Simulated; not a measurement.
All numbers below come from DFT PBE, scalar-relativistic, plane waves, PAW. Cutoff 420 eV, Γ-centred meshes of about 0.25 Å⁻¹ or finer for metals and 0.3 Å⁻¹ for insulators (2π included), Gaussian smearing. No spin polarisation.

A is a structure of SrCl2 on record, a cell as deposited in COD. B is the lowest cell that a search over 39 trial structures found without seeing A, relaxed at this level.

A. Space group Fm-3m (No. 225), cubic, a = 6.971 Å. Sr is surrounded by 8 Cl at 3.02 Å; Cl is surrounded by 4 Sr at 3.02 Å and 6 Cl at 3.49 Å.

B. Space group Fm-3m (No. 225), cubic, a = 7.039 Å. Sr is surrounded by 8 Cl at 3.05 Å; Cl is surrounded by 4 Sr at 3.05 Å and 6 Cl at 3.52 Å.

Question: Did the search find A's structure, and how do the energies compare once A is relaxed?

Answer: A relaxes into the same structure; its volume changes by 2.9 % to 29.06 Å³/atom. The two are level, and the search found it.

Some structure types and database cells were kept out of the candidates from the start, so a known form may be missing.

Run times: 3 of the runs behind this (PBE cell relaxation; inputs of 3 atoms) took 3.8 to 5.4 s of wall time each, on one thread of Arm Neoverse V1. The hosts were shared, so the times are rough. The program was a development build.
